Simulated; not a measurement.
## HgBr (Kuzminite): the effect of functional

Crystal: HgBr (Kuzminite).

```
Hg Br
1.0
    -2.37570    2.37570    5.66905
     2.37570   -2.37570    5.66905
     2.37570    2.37570   -5.66905
Hg Br
2 2
Cartesian
  0.0000 0.0000 10.0229
  0.0000 0.0000 1.3152
  0.0000 0.0000 7.4038
  0.0000 0.0000 3.9343
```

The cell isn't the ideal one: volume scaled by 1.06.

Alike in all runs:

```yaml
Program: an electronic-structure code
Task: single point
Potentials_or_basis: all-electron LAPW, scalar-relativistic
Cutoff: 286 eV (chosen from the basis error)
Basis_error_allowed: 0.002 eV/atom
k_mesh: 8 × 8 × 8
Occupations: fermi-dirac, width 0.05 eV
Spin: no spin polarisation
```

```tsv
functional	gap on the mesh (eV)	pressure (GPa)	largest force (eV/Å)
LDA	1.75	-3.9	0.47
PBEsol	1.82	-2.2	0.38
r2SCAN	?	?	?
```

What does the run with functional r2SCAN give?

gap on the mesh 2.19 eV; pressure -1.2 GPa; largest force 0.34 eV/Å.

Caveats: spin-orbit coupling is left out, which moves the levels of the heavy elements; this functional lacks dispersion, which binds the layers, so the pressure and a relaxed spacing across them are unreliable (some runs).

A k mesh can miss the band edges.

Wall time of the runs with 4 atoms in the input: LDA single point, 52 s; PBEsol single point, 54 s; r2SCAN single point, 72 s. They ran on 2 threads of Intel Xeon Platinum 8375C (Ice Lake). Each time covers all that its run computed. The hosts were shared, so the times are rough. The program was a development build.
